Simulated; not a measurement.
**LaC₂: stiffness from a series of strains**

```yaml
crystal:
  lattice:
    - [-1.96700, 1.96700, 3.28600]
    - [1.96700, -1.96700, 3.28600]
    - [1.96700, 1.96700, -3.28600]
  atoms:
    - { symbol: La, position: [0.00000, 0.00000, 0.00000] }
    - { symbol: C, position: [0.40300, 0.40300, 0.00000] }
    - { symbol: C, position: [0.59700, 0.59700, 0.00000] }
```

Atom numbers follow the list: La1, C2, C3.

The cell comes from COD entry 4124622, which wasn't checked; take it as a given geometry.

Spin–orbit coupling is left out, though it moves levels of the heavy atoms by tenths of an eV or more.

Level of theory: DFT, PBEsol, all-electron LAPW, scalar-relativistic.

Settings: a Γ-centred 15×15×15 k mesh, Fermi–Dirac smearing of 0.05 eV, basis error target 0.5 meV/atom, no spin polarisation.

The strain is applied along the Cartesian axes of the cell as listed (the other components stay zero). Fractional coordinates are held (clamped ions).

σ is the change of stress from the unstrained cell, whose pressure is -1.10 GPa (positive in compression); in σ tension is positive, so slopes are stress–strain coefficients at that pressure. In a metal the k mesh adds noise.

Only quantities that a quadratic follows smoothly over the whole series are listed; rougher ones are left out.

```
    εzz  σzz (GPa)  σxx (GPa)
-0.0200     -13.14      -0.43
-0.0100      -6.26      -0.22
 0.0000       0.00       0.00
 0.0200      10.87       0.43
```

(1) Fit the series and read off the stiffness at zero strain.

(2) One run, at εzz = 0.0100, is withheld. Predict its row.

Results:

(1) Least-squares fits y = p0 + p1 x + p2 x² to the rows give σzz (GPa): p1 = 600, p2 = -2900; σxx (GPa): p1 = 21.5, p2 = 4.5. So C33 = 600 GPa and C13 = 22 GPa, for these axes.

(2) The fits give 5.73, 0.21; the run gave 5.70, 0.22.

Cost: 5 timed runs behind this (inputs of 3 atoms) took 3.9 to 7 min of wall time each (median 6.1 min), on one thread of Arm Neoverse V2 or Intel Xeon 6975P-C (Granite Rapids). Launch command: `dft run input.yaml --threads 1 --pin off --max-ram 4096MiB --backend cpu --events-out ev --progress --plain --runs-dir out`. The hosts were shared with other jobs. The program was a development build.
